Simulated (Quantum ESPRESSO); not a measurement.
# MoPt (P-6m2) in Quantum ESPRESSO: settings compared

Aim: see how the results for MoPt move with the level of theory and the settings. Levels: PBEsol, PBE. Tasks: phonons.

All numbers are computed with Quantum ESPRESSO 7.5; they aren't measurements. Logs are shortened: lines on timing, memory, paths and dates and some standing lists are left out, and cuts for length are marked.

### 1 The crystal as given

Symmetry: P-6m2, No. 187, hexagonal system. Conventional cell: a = 2.821 Å, b = 2.821 Å, c = 4.527 Å, α = 90.00°, β = 90.00°, γ = 120.00°. Pt (site symmetry -6m2) is surrounded by 6 Mo at 2.79 Å and 6 Pt at 2.82 Å. Around Mo (site symmetry -6m2) lie 6 Pt at 2.79 Å and 6 Mo at 2.82 Å.

The cell comes from a database or a generator and needn't be the stable form of this composition.

### 2 Phonons, PBEsol

pw.in

```
&CONTROL
  calculation = 'scf'
  prefix = 'pwscf'
  outdir = './tmp'
  pseudo_dir = './pseudo'
  tprnfor = .true.
  tstress = .true.
  disk_io = 'low'
/
&SYSTEM
  ibrav = 0
  celldm(1) = 8
  nat = 2
  ntyp = 2
  ecutwfc = 45
  ecutrho = 360
  nbnd = 22
  occupations = 'smearing'
  smearing = 'gaussian'
  degauss = 0.00999582
/
&ELECTRONS
  conv_thr = 4d-10
  electron_maxstep = 120
  mixing_beta = 0.5
/
ATOMIC_SPECIES
Pt   195.0840 pt_pbesol_v1.4.uspp.F.UPF
Mo    95.9500 mo_pbesol_v1.uspp.F.UPF
CELL_PARAMETERS alat
  0.6664768127924   0.0000000000000   0.0000000000000
 -0.3332384063962   0.5771858508963   0.0000000000000
  0.0000000000000   0.0000000000000   1.0693695577600
ATOMIC_POSITIONS crystal
Pt     0.3333333333    0.6666666667    0.5000000000
Mo     0.6666666667    0.3333333333    0.0000000000
K_POINTS automatic
11 11 6 0 0 0
```

relax.in

```
&CONTROL
  calculation = 'vc-relax'
  prefix = 'pwscf'
  outdir = './tmp'
  pseudo_dir = './pseudo'
  tprnfor = .true.
  tstress = .true.
  disk_io = 'low'
  nstep = 40
  forc_conv_thr = 0.0001
  etot_conv_thr = 1d-06
/
&SYSTEM
  ibrav = 0
  celldm(1) = 8
  nat = 2
  ntyp = 2
  ecutwfc = 45
  ecutrho = 360
  nbnd = 22
  occupations = 'smearing'
  smearing = 'gaussian'
  degauss = 0.00999582
/
&ELECTRONS
  conv_thr = 4d-10
  electron_maxstep = 120
  mixing_beta = 0.5
/
&IONS
  ion_dynamics = 'bfgs'
/
&CELL
  cell_dynamics = 'bfgs'
  press = 0
  press_conv_thr = 0.2
/
ATOMIC_SPECIES
Pt   195.0840 pt_pbesol_v1.4.uspp.F.UPF
Mo    95.9500 mo_pbesol_v1.uspp.F.UPF
CELL_PARAMETERS alat
  0.6664768127924   0.0000000000000   0.0000000000000
 -0.3332384063962   0.5771858508963   0.0000000000000
  0.0000000000000   0.0000000000000   1.0693695577600
ATOMIC_POSITIONS crystal
Pt     0.3333333333    0.6666666667    0.5000000000
Mo     0.6666666667    0.3333333333    0.0000000000
K_POINTS automatic
11 11 6 0 0 0
```

scf2.in

```
&CONTROL
  calculation = 'scf'
  prefix = 'pwscf'
  outdir = './tmp'
  pseudo_dir = './pseudo'
  tprnfor = .true.
  tstress = .true.
  disk_io = 'low'
/
&SYSTEM
  ibrav = 0
  celldm(1) = 8
  nat = 2
  ntyp = 2
  ecutwfc = 45
  ecutrho = 360
  nbnd = 22
  occupations = 'smearing'
  smearing = 'gaussian'
  degauss = 0.00999582
/
&ELECTRONS
  conv_thr = 1d-13
  electron_maxstep = 120
  mixing_beta = 0.5
  startingpot = 'file'
  startingwfc = 'file'
/
ATOMIC_SPECIES
Pt   195.0840 pt_pbesol_v1.4.uspp.F.UPF
Mo    95.9500 mo_pbesol_v1.uspp.F.UPF
CELL_PARAMETERS alat
  0.6555980003465  -0.0000000000000   0.0000000000000
 -0.3277990001733   0.5677645229704   0.0000000000000
  0.0000000000000   0.0000000000000   1.0573770591806
ATOMIC_POSITIONS crystal
Pt     0.3333333333    0.6666666667    0.5000000000
Mo     0.6666666666    0.3333333334    0.0000000000
K_POINTS automatic
11 11 6 0 0 0
```

ph.in

```
phonons of MoPt
&INPUTPH
  prefix = 'pwscf'
  outdir = './tmp'
  tr2_ph = 1d-18
  fildyn = 'dyn'
  niter_ph = 90
  alpha_mix(1) = 0.4
/
0.0000000000 0.0000000000 0.0000000000
```

dynmat.in

```
&INPUT
  fildyn = 'dyn'
  asr = 'crystal'
  filout = 'dynmat.disp'
  fileig = 'dynmat.eig'
/
```

Potentials or basis: GBRV 1.5 PBEsol.

The run is started by

```
> OMP_NUM_THREADS=1 pw.x -in pw.in > pw.out
> OMP_NUM_THREADS=1 pw.x -in relax.in > relax.out
> OMP_NUM_THREADS=1 pw.x -in scf2.in > scf2.out
> OMP_NUM_THREADS=1 ph.x -in ph.in > ph.out
> OMP_NUM_THREADS=1 dynmat.x -in dynmat.in > dynmat.out
```

pw.out:

```text
This program is part of the open-source Quantum ESPRESSO suite
     for quantum simulation of materials; please cite
[... 9 lines left out ...]
     --------------------
     sticks:   dense  smooth     PW     G-vecs:    dense   smooth      PW
     Sum         703     361    109                24237     8593    1545

     Using Slab Decomposition

     bravais-lattice index     =            0
     lattice parameter (alat)  =       8.0000  a.u.
     unit-cell volume          =     210.6195 (a.u.)^3
     number of atoms/cell      =            2
     number of atomic types    =            2
     number of electrons       =        30.00
     number of Kohn-Sham states=           22
     kinetic-energy cutoff     =      45.0000  Ry
     charge density cutoff     =     360.0000  Ry
     scf convergence threshold =      4.0E-10
     mixing beta               =       0.5000
     number of iterations used =            8  plain     mixing
     Exchange-correlation= SLA  PW   PSX  PSC
                           (   1   4  10   8   0   0   0)

     celldm(1)=   8.000000  celldm(2)=   0.000000  celldm(3)=   0.000000
     celldm(4)=   0.000000  celldm(5)=   0.000000  celldm(6)=   0.000000

     crystal axes: (cart. coord. in units of alat)
               a(1) = (   0.666477   0.000000   0.000000 )
               a(2) = (  -0.333238   0.577186   0.000000 )
               a(3) = (   0.000000   0.000000   1.069370 )

     reciprocal axes: (cart. coord. in units 2 pi/alat)
               b(1) = (  1.500427  0.866272 -0.000000 )
               b(2) = (  0.000000  1.732544  0.000000 )
               b(3) = (  0.000000 -0.000000  0.935130 )

     PseudoPot. # 1 for Pt read from file:
     pt_pbesol_v1.4.uspp.F.UPF
     Pseudo is Ultrasoft + core correction, Zval = 16.0
     Generated by new atomic code, or converted to UPF format
     Using radial grid of  985 points,  6 beta functions with:
                l(1) =   0
                l(2) =   0
                l(3) =   1
                l(4) =   1
                l(5) =   2
                l(6) =   2
     Q(r) pseudized with  8 coefficients,  rinner =    1.300   1.300   1.300
                                                       1.300   1.300

     PseudoPot. # 2 for Mo read from file:
     mo_pbesol_v1.uspp.F.UPF
     Pseudo is Ultrasoft + core correction, Zval = 14.0
     Generated by new atomic code, or converted to UPF format
     Using radial grid of  889 points,  6 beta functions with:
                l(1) =   0
                l(2) =   0
                l(3) =   1
                l(4) =   1
                l(5) =   2
                l(6) =   2
     Q(r) pseudized with  6 coefficients,  rinner =    1.000   1.000   1.000
                                                       1.000   1.000

     atomic species   valence    mass     pseudopotential
     Pt               16.00   195.08400     Pt( 1.00)
     Mo               14.00    95.95000     Mo( 1.00)

     12 Sym. Ops. (no inversion) found

   Cartesian axes

     site n.     atom                  positions (alat units)
         1        Pt     tau(   1) = (  -0.0000000   0.3847906   0.5346848  )
         2        Mo     tau(   2) = (   0.3332384   0.1923953   0.0000000  )

     number of k points=    64  Gaussian smearing, width (Ry)=  0.0100
                       cart. coord. in units 2pi/alat
        k(    1) = (   0.0000000   0.0000000   0.0000000), wk =   0.0027548
        k(    2) = (   0.0000000   0.0000000   0.1558551), wk =   0.0055096
        k(    3) = (   0.0000000   0.0000000   0.3117101), wk =   0.0055096
        k(    4) = (   0.0000000   0.0000000  -0.4675652), wk =   0.0027548
        k(    5) = (   0.0000000   0.1575040   0.0000000), wk =   0.0165289
        k(    6) = (   0.0000000   0.1575040   0.1558551), wk =   0.0330579
[... 56 lines left out ...]
        k(   63) = (   0.4092074   0.8662721   0.3117101), wk =   0.0330579
        k(   64) = (   0.4092074   0.8662721  -0.4675652), wk =   0.0165289

     Dense  grid:    24237 G-vectors     FFT dimensions: (  36,  36,  54)

     Smooth grid:     8593 G-vectors     FFT dimensions: (  24,  24,  40)

     Check: negative core charge=   -0.000001

     Initial potential from superposition of free atoms

     starting charge      29.4990, renormalised to      30.0000

     negative rho (up, down):  1.813E-01 0.000E+00
     Starting wfcs are   25 randomized atomic wfcs

     Self-consistent Calculation

     iteration #  1     ecut=    45.00 Ry     beta= 0.50
     Davidson diagonalization with overlap
     ethr =  1.00E-02,  avg # of iterations =  4.1

     negative rho (up, down):  1.658E-01 0.000E+00

     total energy              =    -347.63401939 Ry
     estimated scf accuracy    <       4.06781393 Ry

     iteration #  2     ecut=    45.00 Ry     beta= 0.50
     Davidson diagonalization with overlap
     ethr =  1.00E-02,  avg # of iterations =  2.3

     negative rho (up, down):  1.698E-01 0.000E+00

     total energy              =    -348.81173835 Ry
     estimated scf accuracy    <      13.21986538 Ry

     iteration #  3     ecut=    45.00 Ry     beta= 0.50
     Davidson diagonalization with overlap
     ethr =  1.00E-02,  avg # of iterations =  2.0

     negative rho (up, down):  1.715E-01 0.000E+00

     total energy              =    -349.78313225 Ry
     estimated scf accuracy    <       0.78801564 Ry

     iteration #  4     ecut=    45.00 Ry     beta= 0.50
     Davidson diagonalization with overlap
     ethr =  2.63E-03,  avg # of iterations =  1.8

     negative rho (up, down):  1.705E-01 0.000E+00

     total energy              =    -349.90369770 Ry
     estimated scf accuracy    <       0.09839407 Ry

     iteration #  5     ecut=    45.00 Ry     beta= 0.50
     Davidson diagonalization with overlap
     ethr =  3.28E-04,  avg # of iterations =  2.4

     negative rho (up, down):  1.710E-01 0.000E+00

     total energy              =    -349.91674384 Ry
     estimated scf accuracy    <       0.00574990 Ry
[... 28 lines left out ...]
     iteration #  9     ecut=    45.00 Ry     beta= 0.50
     Davidson diagonalization with overlap
     ethr =  6.89E-08,  avg # of iterations =  1.0

     negative rho (up, down):  1.709E-01 0.000E+00

     total energy              =    -349.91827403 Ry
     estimated scf accuracy    <       0.00000017 Ry

     iteration # 10     ecut=    45.00 Ry     beta= 0.50
     Davidson diagonalization with overlap
     ethr =  5.79E-10,  avg # of iterations =  3.8

     negative rho (up, down):  1.709E-01 0.000E+00

     total energy              =    -349.91827410 Ry
     estimated scf accuracy    <       0.00000003 Ry

     iteration # 11     ecut=    45.00 Ry     beta= 0.50
     Davidson diagonalization with overlap
     ethr =  8.62E-11,  avg # of iterations =  1.8

     negative rho (up, down):  1.709E-01 0.000E+00

     total energy              =    -349.91827410 Ry
     estimated scf accuracy    <       0.00000002 Ry

     iteration # 12     ecut=    45.00 Ry     beta= 0.50
     Davidson diagonalization with overlap
     ethr =  5.35E-11,  avg # of iterations =  1.0

     negative rho (up, down):  1.709E-01 0.000E+00

     End of self-consistent calculation

          k = 0.0000 0.0000 0.0000 (  1087 PWs)   bands (ev):

   -39.5528 -31.8382 -31.4830 -31.4830 -13.7429 -13.0290 -13.0290  12.2742
    15.1998  17.7993  17.7993  19.0909  19.1872  19.1872  20.8553  20.8553
    21.8055  23.6388  23.6388  29.8513  34.9502  37.0609

          k = 0.0000 0.0000 0.1559 (  1092 PWs)   bands (ev):

   -39.5535 -31.8361 -31.4830 -31.4830 -13.7512 -13.0291 -13.0291  12.5175
    15.3064  17.7561  17.7561  18.8653  19.1233  19.1233  21.0049  21.0197
    21.0197  23.6506  23.6506  31.0642  34.5404  37.0735

          k = 0.0000 0.0000 0.3117 (  1074 PWs)   bands (ev):

   -39.5547 -31.8320 -31.4830 -31.4830 -13.7676 -13.0293 -13.0293  13.0942
    15.6199  17.6877  17.6877  18.0958  18.9775  18.9775  19.8469  21.4008
    21.4008  23.6148  23.6148  33.4246  34.4472  36.0805

          k = 0.0000 0.0000-0.4676 (  1050 PWs)   bands (ev):

   -39.5552 -31.8299 -31.4830 -31.4830 -13.7758 -13.0293 -13.0293  13.4495
    15.9593  17.3503  17.6612  17.6612  18.8994  18.8994  19.4702  21.6251
    21.6251  23.5565  23.5565  34.3216  34.4966  37.3841

          k = 0.0000 0.1575 0.0000 (  1076 PWs)   bands (ev):

   -39.5408 -31.8350 -31.5068 -31.4889 -13.7319 -13.1137 -13.0481  12.5660
    15.4018  17.5951  18.0054  18.8114  19.0785  19.2852  20.6850  21.1127
    21.1898  23.6742  24.7083  29.8142  35.4965  37.4199

          k = 0.0000 0.1575 0.1559 (  1080 PWs)   bands (ev):

   -39.5414 -31.8331 -31.5068 -31.4889 -13.7394 -13.1136 -13.0483  12.8023
    15.5105  17.5735  17.9571  18.6639  18.9831  19.0629  20.7625  20.9824
    21.2393  23.6599  24.2533  31.0905  35.0778  37.4612

          k = 0.0000 0.1575 0.3117 (  1071 PWs)   bands (ev):

   -39.5425 -31.8292 -31.5068 -31.4889 -13.7544 -13.1135 -13.0485  13.3678
    15.8226  17.5195  17.8858  18.0131  18.4932  18.9861  20.2271  21.3490
    21.5740  23.5614  23.7414  33.5176  34.8856  36.4700

          k = 0.0000 0.1575-0.4676 (  1070 PWs)   bands (ev):

   -39.5431 -31.8273 -31.5069 -31.4889 -13.7618 -13.1134 -13.0487  13.7230
    16.1642  17.1731  17.6247  17.8602  18.3426  18.9318  19.9680  21.6147
    21.7936  23.4606  23.5280  34.5656  35.0323  37.5417
[... 307 lines left out ...]
          k = 0.4092 0.7088-0.4676 (  1066 PWs)   bands (ev):

   -39.3902 -31.7958 -31.7250 -31.6344 -13.8538 -13.5884 -13.5432  16.0404
    16.1279  16.8850  17.4256  17.6575  19.5458  20.5080  20.8828  22.0790
    23.8538  25.7302  28.1855  29.9587  32.0477  32.9527

          k = 0.4092 0.8663 0.0000 (  1060 PWs)   bands (ev):

   -39.3826 -31.7930 -31.7163 -31.6601 -13.8338 -13.6357 -13.5868  15.8574
    16.4132  16.9064  17.4395  17.4704  19.5990  20.6474  22.2249  22.8546
    23.0025  25.6732  27.3137  28.6160  33.7041  34.6504

          k = 0.4092 0.8663 0.1559 (  1070 PWs)   bands (ev):

   -39.3825 -31.7933 -31.7167 -31.6603 -13.8325 -13.6354 -13.5850  15.9399
    16.5011  16.8274  17.1189  17.6933  19.6068  20.6904  22.0680  22.4117
    23.0875  26.1420  27.4964  29.0392  32.8061  33.3467

          k = 0.4092 0.8663 0.3117 (  1072 PWs)   bands (ev):

   -39.3822 -31.7938 -31.7174 -31.6607 -13.8300 -13.6345 -13.5811  16.0624
    16.5752  16.8324  16.8867  17.8011  19.6269  20.7258  21.2909  21.9810
    23.5081  27.2698  27.5054  30.2554  31.0387  32.4120

          k = 0.4092 0.8663-0.4676 (  1058 PWs)   bands (ev):

   -39.3820 -31.7941 -31.7177 -31.6609 -13.8287 -13.6339 -13.5791  16.1940
    16.2958  16.8792  17.1118  17.7721  19.6652  20.4405  21.1586  21.8002
    23.7476  27.1853  28.9301  29.4025  31.1254  32.0689

     the Fermi energy is    21.5463 ev

!    total energy              =    -349.91827410 Ry
     estimated scf accuracy    <          2.7E-11 Ry
     smearing contrib. (-TS)   =      -0.00088884 Ry
     internal energy E=F+TS    =    -349.91738526 Ry

     The total energy is F=E-TS. E is the sum of the following terms:
     one-electron contribution =     -41.86924008 Ry
     hartree contribution      =      43.47001740 Ry
     xc contribution           =     -75.83064997 Ry
     ewald contribution        =    -275.68751261 Ry

     convergence has been achieved in  12 iterations

     negative rho (up, down):  1.709E-01 0.000E+00

     Forces acting on atoms (cartesian axes, Ry/au):

     atom    1 type  1   force =    -0.00000000   -0.00000000    0.00000000
     atom    2 type  2   force =     0.00000000    0.00000000    0.00000000

     Total force =     0.000000     Total SCF correction =     0.000000

     Computing stress (Cartesian axis) and pressure

     negative rho (up, down):  1.709E-01 0.000E+00
          total   stress  (Ry/bohr**3)                   (kbar)     P=     -118.58
  -0.00082155   0.00000000   0.00000000         -120.85        0.00        0.00
  -0.00000000  -0.00082155   0.00000000           -0.00     -120.85        0.00
   0.00000000   0.00000000  -0.00077520            0.00        0.00     -114.04

=------------------------------------------------------------------------------=
   JOB DONE.
=------------------------------------------------------------------------------=
```

Run time: 24 min. Hardware: 1 thread of Intel Xeon at 2.50GHz (Skylake/Cascade Lake), shared host; peak memory 0.14 GiB.

What came out:

| Property | Result |
| --- | --- |
| Free energy | -4760.9288 eV |
| Relaxed volume | 14.93 Å³/atom |
| Relaxed cell | a = 2.775 Å, b = 2.775 Å, c = 4.476 Å, α = 90.00°, β = 90.00°, γ = 120.00° |
| Space group after relaxing (to 0.05 Å) | P-6m2 (No. 187) |
| Pressure after relaxing | -0.1 GPa |
| Band gap on the k mesh | none (metal or under the smearing width) |
| Highest phonon frequency at Γ | 220 cm⁻¹ |

The path:
```
step  energy change (eV)  largest force (eV/Å)  pressure (GPa)  volume (Å³)
   1              0.0000                0.0000          -11.86        31.21
   2             -0.0437                0.0000            5.34        29.36
   3             -0.0522                0.0000           -0.42        29.91
   4             -0.0523                0.0000           -0.03        29.87
   5             -0.0523                0.0000            0.02        29.86
   6             -0.0523                0.0000            0.00        29.86
```

Final structure:
```
Pt Mo
1.0
     2.77542    0.00000    0.00000
    -1.38771    2.40358    0.00000
     0.00000    0.00000    4.47632
Pt Mo
1 1
Direct
  0.33333 0.66667 0.50000
  0.66667 0.33333 0.00000
```

Phonon frequencies in cm⁻¹ (negative: imaginary):
| q point | frequencies |
| --- | --- |
| (0.000, 0.000, 0.000) | -1 -1 1 152 152 220 |

Optical modes at Γ, degenerate ones joined:
```tsv
cm⁻¹	components	symmetry	active in
152	2	E'	IR and Raman
220	1	A''2	IR
```

Caveat: the mesh is thin for the phonons of a metal.

(Continued in part 2 of 4.)
